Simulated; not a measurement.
**Bi on a Gd site + Gd on a Bi site in GdBi2BrO4**

All numbers are calculated (PBE, collinear spin, no spin-orbit coupling; PAW set soft_2, 420 eV, k-mesh 3×3×2 shifted by half a step), not measured.

The relaxed host crystal (Kohn–Sham gap 1.09 eV):

```yaml
crystal:
  lattice:
    - [3.93925, 0.00000, 0.00000]
    - [0.00000, 3.93925, 0.00000]
    - [0.00000, 0.00000, 9.39544]
  atoms:
    - { symbol: Gd, position: [0.00000, 0.00000, 0.00000] }
    - { symbol: Bi, position: [0.50000, 0.50000, 0.73148] }
    - { symbol: Bi, position: [0.50000, 0.50000, 0.26852] }
    - { symbol: Br, position: [0.00000, 0.00000, 0.50000] }
    - { symbol: O, position: [0.50000, 0.00000, 0.84918] }
    - { symbol: O, position: [0.00000, 0.50000, 0.84918] }
    - { symbol: O, position: [0.50000, 0.00000, 0.15082] }
    - { symbol: O, position: [0.00000, 0.50000, 0.15082] }
```

Supercell of 16 atoms, rows of the matrix [[1,1,0],[1,-1,0],[0,0,-1]] times the cell vectors; Bi on a Gd site at (0.000, 0.000, 0.000); Gd on a Bi site at (0.500, 0.500, -0.269) in fractions of the cell above. Atoms are relaxed at the host's cell, from a start shaken by 0.03 Å near the defect.

Distances from the Bi atom (Å), by shell of the perfect crystal:

| shell | perfect crystal | relaxed, charge 0 |
| --- | --- | --- |
| 8 O | 2.43 | 2.47 (2.43 to 2.51) |

```json
{"charge": "0", "moment of the cell (μB)": "14.00", "gap of the cell on the mesh (eV)": "1.61", "carriers": "none in the bands"}
```

On this mesh the host's own supercell has a gap of 1.26 eV.

At charge 0 the unpaired electrons sit on atoms with moments (μB): 2 Gd of 6.76 to 6.83.

Formation energy of the neutral defect: 1.15 eV; no atoms are exchanged with the outside, so it hangs on no chemical potential.

Caveats: Gd without a U keeps its half-filled shell, but its 4f levels lie too near the Fermi level; open f or d shells may hold a state above the lowest; semilocal functionals make gaps too small, which shifts levels too; small supercell, so energies and levels can be off by tenths of an eV; one random start near the defect, so other minima are possible.

Exchanging Gd and Bi is isovalent: both remain trivalent, so the neutral pair leaves no carriers in the bands. The moment of 14.00 μB matches two half-filled 4f shells aligned in parallel, leaving no sign of a spin contribution from Bi.

The oxygen shell around the misplaced Bi expands from 2.43 to 2.47 Å on average, as expected for a cation larger than Gd. Its narrow spread gives little sign of the strongly one-sided bonding that a stereochemically active 6s² lone pair favours. The cost of 1.15 eV therefore probably reflects both size mismatch and the loss of Bi's asymmetric oxide–halide environment, while Gd gives up its oxygen cage. It favours the ordered cation arrangement over this exchange.

The wider gap, 1.61 against 1.26 eV, suggests that interrupting the Bi–O network weakens the 6p dispersion at the conduction-band edge. Since half of the Gd sites in the cell are exchanged, this widening describes a heavily substituted lattice and shouldn't be carried over to dilute antisites.

Run times: 4 of the runs behind this (inputs of 8 to 16 atoms) took 3.4 to 80 s of wall time each, on 8 threads of Arm Neoverse V2. Among them: PBE single point (16 atoms), 3.4 s; PBE cell relaxation (8 atoms), 38 s; PBE relaxation (16 atoms), 80 s. Launch command: `dft run input.yaml --threads 8 --pin off --max-ram 14336MiB --backend cpu --events-out ev --progress --plain --runs-dir out`. This isn't a like-for-like benchmark. The machines were shared with other jobs. The program was a development build.
